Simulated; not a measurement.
**Bands of YbNi$_{5}$**

```
CELL_PARAMETERS angstrom
4.84100 0.00000 0.00000
-2.42050 4.19243 0.00000
0.00000 0.00000 3.96500
ATOMIC_POSITIONS crystal
Yb 0.00000 0.00000 0.00000
Ni 0.50000 0.00000 0.50000
Ni 0.50000 0.50000 0.50000
Ni 0.00000 0.50000 0.50000
Ni 0.33333 0.66667 0.00000
Ni 0.66667 0.33333 0.00000
```

Atoms are numbered in the order listed.

The cell is COD entry 1523790, as deposited and not checked against the literature; nothing was relaxed.

Where the f shell is localised, expect the real compound to differ from this run without U.

The magnetic state is the one reached from the start moments; no search over orders was made, so it needn't be the ground state.

No spin–orbit coupling, which matters for the heavy atoms here.

The calculation used an electronic-structure code, DFT, PBE, all-electron LAPW, scalar-relativistic.

Sampling and basis: a Γ-centred 7×7×8 k mesh, Fermi–Dirac smearing of 0.03 eV, basis error target 1 meV/atom, spin-polarised from start moments Ni2 1.5, Ni3 1.5, Ni4 1.5, Ni5 1.5, Ni6 1.5 μB, ending with a cell moment of 2.25 μB.

Points in fractions of the reciprocal vectors of this cell: Γ (0, 0, 0), M (0.5, 0, 0), K (0.333, 0.333, 0), A (0, 0, 0.5), L (0.5, 0, 0.5), H (0.333, 0.333, 0.5). The path joins them by straight lines in the order Γ–M–K–Γ–A–L–H–A–L; legs that retrace an earlier one aren't tabulated. Energies are in eV from the Fermi level.

**Question.** Is there a gap?

**Answer.** none: bands cross the Fermi level, a metal.

**Question.** List the levels between -8 and 6 eV at the symmetry points.

**Answer.** 
Γ spin-up: -4.44, -3.40 (×2), -3.34, -3.25 (×2), -3.23, -2.95 (×2), -2.65, -2.23 (×2), -1.71 (×2), -1.45, -1.35 (×2), -0.95, -0.93 (×2), -0.81, -0.78 (×2), -0.58 (×2), -0.54, -0.52, -0.46 (×2), -0.17 (×2), -0.09, 1.49, 1.50, 1.78 (×2), 2.86, 2.90 (×2), 5.71 (×2)
Γ spin-down: -4.24, -3.14 (×2), -3.01, -2.90, -2.88 (×2), -2.53 (×2), -2.51, -1.76 (×2), -1.46 (×2), -1.12, -0.91 (×2), -0.61 (×2), -0.58, -0.38 (×3), -0.37, -0.36, -0.24 (×2), -0.22 (×2), 0.44 (×2), 0.59, 1.48, 1.66, 2.05 (×2), 2.91 (×2), 2.99, 5.73 (×2)
M spin-up: -6.14, -5.48, -3.55, -3.31, -3.24, -3.21, -3.03, -2.90, -2.87, -2.69, -2.67, -2.57, -2.29, -2.15, -1.85, -1.62, -1.61, -1.23, -1.15, -1.13, -1.12 (×2), -1.05, -0.91, -0.90, -0.89, -0.53, -0.51, -0.47, -0.43 (×2), -0.41, -0.41, -0.17, 0.64, 1.59, 2.53, 3.54, 4.14, 5.30
M spin-down: -6.14, -5.51, -3.30, -3.20, -2.97, -2.83, -2.78, -2.55, -2.41, -2.20, -2.19 (×2), -1.86, -1.85, -1.47, -1.28, -1.23, -0.88, -0.75, -0.75, -0.69, -0.69, -0.66, -0.58, -0.52 (×2), -0.31, -0.22, -0.22, -0.18, -0.11, -0.10, -0.02, 0.45, 0.76, 1.93, 2.69, 3.60, 4.19, 5.35
K spin-up: -5.60 (×2), -3.81, -3.41 (×2), -3.03, -3.01, -2.98 (×2), -2.69, -2.47, -2.40 (×2), -2.22 (×2), -1.46 (×2), -1.32, -1.23 (×2), -1.14, -1.05 (×2), -1.03, -0.80 (×2), -0.48, -0.45, -0.45 (×2), -0.42 (×2), -0.41, -0.37, -0.18, 2.64, 3.49 (×2), 3.73 (×2)
K spin-down: -5.59 (×2), -3.87, -3.15 (×2), -2.75, -2.67, -2.53 (×2), -2.16, -2.07 (×2), -1.95, -1.87 (×2), -1.07 (×2), -0.99, -0.86 (×2), -0.70, -0.65 (×2), -0.63, -0.41 (×2), -0.31, -0.22, -0.19 (×2), -0.06 (×3), -0.02, 0.44, 2.70, 3.63 (×2), 3.81 (×2)
A spin-up: -5.80, -5.37, -4.36, -3.73 (×2), -3.06, -2.73 (×2), -2.57 (×2), -2.19, -2.02 (×2), -1.88 (×2), -1.87, -1.47 (×2), -1.04, -0.91 (×2), -0.89, -0.74 (×2), -0.48, -0.45, -0.41 (×2), -0.36 (×2), -0.28, -0.12 (×2), -0.09, 0.72 (×2), 0.95, 1.68 (×2)
A spin-down: -5.78, -5.41, -4.02, -3.34 (×2), -2.87, -2.46 (×2), -2.05 (×2), -1.76, -1.63 (×3), -1.62 (×2), -0.99 (×2), -0.71, -0.60 (×2), -0.49, -0.33 (×2), -0.28, -0.26, -0.16 (×2), 0.02 (×2), 0.13, 0.47 (×2), 0.59, 0.72 (×2), 0.94, 1.74 (×2)
L spin-up: -4.89, -4.28, -3.85, -3.67, -3.67, -3.42, -2.96, -2.68, -2.46, -2.45 (×2), -2.38, -2.36, -2.12, -2.08, -1.95, -1.93, -1.65, -1.42, -1.08, -1.00, -0.93, -0.90, -0.70, -0.69, -0.65, -0.62, -0.56, -0.49, -0.48, -0.46 (×2), -0.13, -0.09, -0.07, 0.26, 2.53, 2.57 (×2), 4.47, 4.99
L spin-down: -4.84, -4.08, -3.73, -3.54, -3.37, -3.26, -2.60, -2.46, -2.18, -2.13, -2.09, -1.96, -1.91, -1.79, -1.79, -1.63, -1.50, -1.40, -0.91, -0.64, -0.58 (×2), -0.48, -0.43, -0.32, -0.28, -0.24, -0.22, -0.22, -0.18, -0.13, -0.13, 0.27, 0.32, 0.48, 0.61, 2.62, 2.64, 2.76, 4.57, 5.04
H spin-up: -4.33 (×2), -4.06 (×2), -3.48, -3.41, -2.89, -2.76 (×2), -2.62 (×2), -2.12 (×2), -1.93 (×2), -1.92, -1.65, -1.42, -1.38 (×2), -1.16, -1.09, -0.85 (×2), -0.72, -0.56 (×2), -0.50, -0.48 (×2), -0.46, -0.43, -0.33 (×2), 0.41 (×2), 0.89, 1.54, 5.14 (×2), 5.17 (×2)
H spin-down: -4.26 (×2), -3.88 (×2), -3.24, -3.18, -2.43 (×2), -2.37, -2.36 (×2), -1.71 (×2), -1.71, -1.69 (×2), -1.36, -0.99 (×2), -0.87, -0.71, -0.58, -0.50 (×2), -0.33, -0.32, -0.27, -0.21 (×2), -0.12 (×2), 0.02, 0.14 (×2), 0.76 (×2), 1.02, 1.81, 5.18 (×2), 5.23 (×2)

Cost: the run behind this (6 atoms in its input) needed 8.6 min of wall time on 2 threads (processor not recorded). The program was a development build.
